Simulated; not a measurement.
Crystal: AlPt.

```
Pt Al
1.0
     3.09155    0.00000    0.00000
     0.00000    3.09155    0.00000
     0.00000    0.00000    3.09155
Pt Al
1 1
Direct
  0.50000 0.50000 0.50000
  0.00000 0.00000 0.00000
```

Measurements of this composition are mostly on another form, of space group No. 198.

Base run:

| Property | Result |
| --- | --- |
| Program | unnamed code |
| Functional | PBEsol |
| Potentials or basis | all-electron LAPW, scalar-relativistic |
| Cutoff | 229 eV (chosen from the basis error) |
| Basis error allowed | 0.001 eV/atom |
| k mesh | 9 × 9 × 9 |
| Occupations | fermi-dirac, width 0.05 eV |
| Spin | no spin polarisation |

Its results: pressure -5.7 GPa.

Question: The run is repeated on the same cell with these changes: functional from PBEsol to r2SCAN. What comes out?

Answer: Pressure -4.6 GPa.

Cost: of two timed runs behind this (inputs of 2 atoms), the shorter took 9.3 s of wall time and the longer 11 s, on one thread of Intel Xeon Platinum 8488C (Sapphire Rapids). The hosts were shared with other jobs. The program was a development build.
